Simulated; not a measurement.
Runs of the program on GdPd3. Symmetry: Pm-3m, No. 221, cubic system. The conventional cell has a = 4.080 Å, b = 4.080 Å, c = 4.080 Å, α = 90.00°, β = 90.00°, γ = 90.00°. Around Gd (site symmetry m-3m) lie 12 Pd at 2.88 Å. Around Pd (site symmetry 4/mmm) lie 4 Gd at 2.88 Å and 8 Pd at 2.88 Å.

```tsv
task	level	cell	k mesh	cutoff (eV)	points for each segment of the path	gap on the mesh (eV)	pressure (GPa)	moment (μB)	V0 of scaled cells (Å³/atom)	relaxed volume (Å³/atom)	B0 (GPa)
relaxation of cell and atoms	PBEsol	relaxed	7 × 7 × 7	420	-	-	0.0	7.05	-	16.88	-
single point	PBE	as given	5 × 5 × 5	420	-	none	(c)	(b)	-	-	-
band structure	RPBE	as given	7 × 7 × 7	420	14	none	(d)	7.04	-	-	-
equation of state	LDA	as given	7 × 7 × 7	420	-	-	-	-	16.35	-	(a)
relaxation of cell and atoms	BLYP+D3(BJ)	relaxed	7 × 7 × 7	420	-	-	0.0	7.02	-	16.97	-
equation of state	PBE	as given	7 × 7 × 7	420	-	-	-	-	17.84	-	122
single point	PBE	as given	7 × 7 × 7	350	-	none	6.8	7.04	-	-	-
```

Alike in all rows: potentials or basis built-in PAW; spin collinear, ferromagnetic start; smearing fermi-dirac 0.05 eV.

**Question.** Fill in the values left out.

**Answer.** (a) 161; (b) 7.11; (c) 6.7; (d) 10.7.

Caveats: spin-orbit coupling is left out, which moves the levels of the heavy elements; without U or exact exchange the f levels are misplaced, which can close gaps and shift moments and volumes; the PAW data sets come from PBE, with cores solved anew for the run's functional, which leaves a small shift of forces and pressure (some runs); the plane-wave basis is chosen anew once the cell has moved, so the energies of steps on either side of that aren't comparable (some runs); the cutoff lies under the one recommended for these potentials (some runs).

A k mesh can miss the band edges, and the runs leave out spin-orbit coupling on Gd, Pd.

A gap of «none» marks a metal or a gap under the smearing width.

Wall time of the runs with 4 atoms in the input: PBE single point (2 runs), 4.2 to 6.2 s each; RPBE band structure, 14 s; BLYP+D3(BJ) cell relaxation, 18 s; PBEsol cell relaxation, 19 s; PBE equation of state, 52 s; LDA equation of state, 53 s. They ran on 2 threads of Arm Neoverse V1. Each time covers all that its run computed. The hosts were shared, so the times are rough. The program was a development build.
